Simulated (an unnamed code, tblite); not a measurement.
# ZnCu₂SiTe₄ with GFN2-xTB from a Python script

These are simulated results from tblite 0.8.0, not measurements. The cell began as a database structure and was relaxed with r2SCAN in plane waves (unnamed code). It may be hypothetical. All runs are without spin polarisation.

Space group I-42m (No. 121), tetragonal; a = 5.980 Å, c = 11.900 Å in the conventional setting, 26.59 Å³ an atom. Zn is surrounded by 4 Te at 2.67 Å; Si is surrounded by 4 Te at 2.56 Å; Cu is surrounded by 4 Te at 2.56 Å; Te is surrounded by 2 Cu at 2.56 Å and 1 Si at 2.56 Å and 1 Zn at 2.67 Å.

tblite solves periodic systems at the zone centre alone, so the script builds a cluster of 2×2×1 conventional cells (64 atoms), which folds in a coarse mesh of k points.

Input script:

```python
import json
from ase import Atoms
from ase.build import make_supercell
from ase.units import Bohr, GPa, Hartree
from tblite.interface import Calculator

atoms = Atoms(['Zn', 'Si', 'Cu', 'Cu', 'Te', 'Te', 'Te', 'Te'],
              cell=[[-2.98980841, 2.98980841, 5.95014656], [2.98980841, -2.98980841, 5.95014656], [2.98980841, 2.98980841, -5.95014656]],
              scaled_positions=[[0.0, 0.0, 0.0], [0.5, 0.5, 0.0], [0.75, 0.25, 0.5], [0.25, 0.75, 0.5], [0.38770015, 0.871302482, 0.0], [0.871302482, 0.38770015, 0.0], [0.61229985, 0.61229985, 0.483602331], [0.128697518, 0.128697518, 0.516397669]],
              pbc=True)
cluster = make_supercell(atoms, [[0, 2, 2], [2, 0, 2], [1, 1, 0]])
calc = Calculator('GFN2-xTB', cluster.numbers, cluster.positions / Bohr, lattice=cluster.cell[:] / Bohr, periodic=cluster.pbc)
calc.set('temperature', 0.02 / Hartree)
calc.set('max-iter', 150)
res = calc.singlepoint()
levels = res.get('orbital-energies') * Hartree
nv = round(res.get('orbital-occupations').sum() / 2)
cells = len(cluster) // len(atoms)
out = {'energy_per_cell': res.get('energy') * Hartree / cells, 'homo': levels[nv - 1], 'lumo': levels[nv],
       'stress': (-res.get('virial') * Hartree / cluster.get_volume() / GPa).tolist(), 'charges': res.get('charges')[:len(atoms)].tolist(), 'electrons': 2 * nv / cells}
json.dump(out, open('results.json', 'w'))
for key, value in out.items():
    print(key, value)
```

Command: `python run.py`.

The log:

```
------------------------------------------------------------
  cycle        total energy    energy error   density error
------------------------------------------------------------
      1     -174.1076900672  -1.7457325E+02   2.8724965E-01
      2     -142.0960223003   3.2011668E+01   7.5524306E-01
      3     -179.1022549991  -3.7006233E+01   3.9531305E-01
      4     -177.1367715757   1.9654834E+00   3.8052730E-01
      5     -174.0708818103   3.0658898E+00   3.7307901E-01
      6     -177.4375720838  -3.3666903E+00   3.2161581E-01
      7     -180.8619218484  -3.4243498E+00   1.4371750E-01
      8     -180.8776288604  -1.5707012E-02   1.1771077E-01
      9     -181.6936236456  -8.1599479E-01   2.9210869E-02
     10     -181.7135436866  -1.9920041E-02   3.5127334E-02
     11     -181.6863399092   2.7203777E-02   6.8189978E-02
     12     -181.7467667245  -6.0426815E-02   1.5868280E-02
     13     -181.7475737734  -8.0704891E-04   1.2946531E-02
     14     -181.7477145731  -1.4079966E-04   1.1909875E-02
     15     -181.7479709997  -2.5642663E-04   7.2229420E-03
     16     -181.7485003440  -5.2934433E-04   4.7475300E-03
     17     -181.7486281716  -1.2782762E-04   3.6886849E-03
     18     -181.7487622980  -1.3412638E-04   2.2242178E-03
     19     -181.7488100715  -4.7773484E-05   1.4685221E-03
     20     -181.7488491410  -3.9069469E-05   5.4552220E-04
     21     -181.7488555046  -6.3636242E-06   3.6026186E-04
     22     -181.7488556808  -1.7621826E-07   3.6234369E-04
     23     -181.7488562600  -5.7916017E-07   3.0931636E-04
     24     -181.7488608061  -4.5461492E-06   1.7479490E-04
     25     -181.7488620539  -1.2477732E-06   1.4278832E-04
     26     -181.7488626046  -5.5066067E-07   1.0333400E-04
     27     -181.7488629318  -3.2719316E-07   5.6547346E-05
     28     -181.7488629351  -3.3087417E-09   4.0515861E-05
     29     -181.7488629485  -1.3415075E-08   3.4292531E-05
     30     -181.7488629686  -2.0147752E-08   2.4051313E-05
     31     -181.7488629676   1.0213057E-09   2.4382826E-05
     32     -181.7488629748  -7.1919430E-09   1.8753416E-05
------------------------------------------------------------

energy_per_cell -618.204808737127
homo -8.197045372499009
lumo -6.471995724261086
stress [[4.704642729468648, 6.744296765747968e-08, -1.8109266274178132e-06], [6.744296774176767e-08, 4.704642729468723, -1.810926984760725e-06], [-1.8109266277952342e-06, -1.810926984890339e-06, 4.779614496649048]]
charges [-0.017531916594394903, 0.36442229911440616, -0.06021910749767545, -0.06021910749997439, -0.05662293129618182, -0.056622931287503196, -0.056579142385619945, -0.05659525850309115]
electrons 52.0
```

The cycle table is in hartree for the whole cluster, and the lines after it are in eV (the energy for one cell). The printed stress is in GPa and positive in compression, and the pressure is its mean diagonal.

GFN2-xTB gives a gap of 1.73 eV. On the same cell, plane-wave PBE (unnamed code, 6×6×6 k points and the special points) gives a gap of 0.25 eV and r2SCAN a gap of 0.50 eV; on shared hosts these took about 54 and 110 core-seconds on the 8-atom cell. Spin-orbit coupling, left out in all these runs, can cut or reorder the gap by tenths of an eV, up to about 1 eV with Pb or Bi. xTB was fitted to molecules, so gaps, charges and pressures of solids can be far off, and the gap also depends on the size of the cluster.

The same script was run on cells scaled at fixed shape and fractional coordinates:

```
volume (Å³/atom)  energy (meV/atom)  pressure (GPa, positive in compression)  gap (eV)
           23.40              196.1                                    16.13      2.13
           25.00               70.4                                     9.57      2.12
           26.59                0.0                                     4.73      1.73
           28.19              -28.8                                     1.32      1.33
           29.79              -27.5                                    -1.27      0.96
```

A Birch-Murnaghan fit puts the minimum at 28.88 Å³/atom, 8.6 % above the given cell, with a bulk modulus of 48.6 GPa at fixed shape.

xTB was fitted mostly to molecules, and a small cluster samples few k points, so gaps, pressures and kinks along a curve can be far from a solid's.

No spin-orbit coupling is included; it can move band edges with weight on the heavy atoms by tenths of an eV.
